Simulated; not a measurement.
Runs of the program on ScS. Symmetry: Fm-3m, No. 225, cubic system. The conventional cell has a = 5.166 Å, b = 5.166 Å, c = 5.166 Å, α = 90.00°, β = 90.00°, γ = 90.00°. Sc (site symmetry m-3m) has 6 S at 2.58 Å as nearest neighbours. S (site symmetry m-3m) is surrounded by 6 Sc at 2.58 Å.

| task | level | spin | k mesh | cutoff (eV) | smearing | atoms under strain | gap on the mesh (eV) | pressure (GPa) |
| --- | --- | --- | --- | --- | --- | --- | --- | --- |
| elastic constants | PBE | off | 7 × 7 × 7 | 420 | fermi-dirac 0.05 eV | clamped | none | 3.2 |
| elastic constants | PBEsol | off | 7 × 7 × 7 | 420 | fermi-dirac 0.05 eV | relaxed | none | -1.2 |
| single point | PBE | off | 9 × 9 × 9 | 420 | gaussian 0.1 eV | - | none | (a) |
| single point | PBEsol | off | 9 × 9 × 9 | 420 | gaussian 0.05 eV | - | none | (b) |
| single point | r2SCAN | collinear, ferromagnetic start | 9 × 9 × 9 | 500 | gaussian 0.05 eV | - | none | 2.7 |

Alike in all rows: potentials or basis built-in PAW; cell as given.

Fill in the values left out.

(a) 3.1; (b) -1.3.

Caveats: the PAW data sets come from PBE, with cores solved anew for the run's functional, which leaves a small shift of forces and pressure (some runs); elastic constants of metals need much finer meshes, so these are rough (some runs); the cell is more than 3 GPa from zero pressure, which shifts response properties (some runs); the magnetic or orbital state may not be the lowest (some runs); the starting moments weren't kept (some runs).

A gap of «none» marks a metal or a gap under the smearing width.

Wall times with 2 atoms in the input: PBEsol single point, 0.69 s; PBE single point, 0.79 s; PBE elastic-constant run, 3.8 s; PBEsol elastic-constant run, 3.8 s; r2SCAN single point, 5 s. They ran on 2 threads of Arm Neoverse V1. Launch command: `dft run input.yaml --threads 2 --pin off --max-ram 5632MiB --backend cpu --events-out ev --progress --plain --runs-dir out`. The times give a sense of scale, and aren't a controlled comparison. The hosts were shared, so the times are rough. The program was a development build.
